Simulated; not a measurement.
What internal relaxation does to the elastic constants of Ti2O

These are results of an electronic-structure code, DFT PBE, scalar-relativistic, plane waves, PAW, not measurements. Cutoff 420 eV, 18×18×10 k-points (Γ-centred), Fermi-Dirac smearing of 0.15 eV. No spin polarisation.

Relaxed structure:
```xyz
3
Lattice="2.9793 0.0000 0.0000 -1.4897 2.5802 0.0000 0.0000 0.0000 4.8112" Properties=species:S:1:pos:R:3 pbc="T T T"
Ti    1.4897    0.8601    1.2773
Ti    0.0000    1.7201    3.5339
O     0.0000    0.0000    0.0000
```

In a metal, frequencies and elastic constants depend on the k mesh and the smearing, soft modes and shear constants most. Spin polarisation was left out, and a magnetic state may lie lower. A semilocal functional can close a gap that the real compound has.

Clamped-ion constants (GPa, Voigt order; atoms follow the strain homogeneously):
```
342.4  99.4 104.5  33.9   0.0   0.0
 99.4 342.4 104.5 -33.9   0.0   0.0
104.5 104.5 340.2   0.0   0.0   0.0
 33.9 -33.9   0.0 106.8   0.0   0.0
  0.0   0.0   0.0   0.0 106.8  33.9
  0.0   0.0   0.0   0.0  33.9 121.5
```

Problem. What are the constants once the atoms relax in each strained cell?

Solution.
```
323.5  88.0 115.8  38.3   0.0   0.0
 88.0 323.5 115.8 -38.3   0.0   0.0
115.8 115.8 331.9   0.0   0.0   0.0
 38.3 -38.3   0.0 101.6   0.0   0.0
  0.0   0.0   0.0   0.0 101.6  38.3
  0.0   0.0   0.0   0.0  38.3 117.8
```
The Voigt shear modulus goes from 114.8 to 108.1 GPa and the Voigt bulk modulus from 182.4 to 179.8 GPa. Relaxation subtracts ΛᵀK⁻¹Λ/V, with Λ the forces that a strain puts on the atoms and K the zone-centre force constants. At a stable cell this can only lower the diagonal constants, and it acts only for strains that share their symmetry with an optical mode; elsewhere, and where the coupling is weak, the constants hardly move.

Cost: 2 runs of about 18 core-minutes in all, on Intel Xeon Platinum 8488C (Sapphire Rapids), AMD EPYC 7R43 (Zen 3) (shared hosts).